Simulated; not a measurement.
ZrRh: electron density at the nuclei under pressure

```xyz
2
Lattice="3.2950 0.0000 0.0000 0.0000 3.2950 0.0000 0.0000 0.0000 3.2950" Properties=species:S:1:pos:R:3 pbc="T T T"
Zr    1.6475    1.6475    1.6475
Rh    0.0000    0.0000    0.0000
```

Atom numbers follow the list: Zr1, Rh2.

The geometry is COD entry 1523579, unchecked; take it as a test cell.

Spin polarisation is left out, and whether a magnetic state lies lower isn't shown here.

Method: DFT, PBEsol, all-electron PAW with datasets made for the crystal, scalar-relativistic.

Sampling and basis: a Γ-centred 11×11×11 k mesh, Fermi–Dirac smearing of 0.05 eV, cutoff 260 eV (chosen by the program for this cell), no spin polarisation.

The contact density is the mean electron density over the nuclear volume; its changes follow the s electrons' response to bonding and compression. Changes below are taken from the unscaled cell, where it is 489791 e/Å³ at Zr1, 788716 e/Å³ at Rh2.

The datasets are made afresh for each cell, so very small changes are uncertain.

(1) Does compression raise or lower the contact density at Rh2?

(2) Tabulate the changes with volume.

Results:

(1) It raises it, by 10.66 e/Å³ over the whole range.

(2) 
```csv
V/V(cell),P (GPa),Δρ(0) Zr1 (e/Å³),Δρ(0) Rh2 (e/Å³)
0.9400,4.7,1.62,5.31
0.9600,0.7,1.03,3.46
0.9800,-2.9,0.44,1.62
0.9900,-4.5,0.28,0.90
1.0000,-6.1,0.00,0.00
1.0100,-7.6,-0.27,-0.89
1.0200,-9.0,-0.54,-1.77
1.0400,-11.6,-1.18,-3.66
1.0600,-14.0,-1.68,-5.35
```

Cost: 9 timed runs behind this (inputs of 2 atoms) needed 7.4 to 16 s of wall time each (median 8.7 s), on one thread of Arm Neoverse V1 or Intel Xeon Platinum 8488C (Sapphire Rapids). Launch command: `dft run input.yaml --threads 1 --pin off --max-ram 3072MiB --backend cpu --events-out ev --progress --plain --runs-dir out`. The hosts were shared with other jobs. The program was a development build.
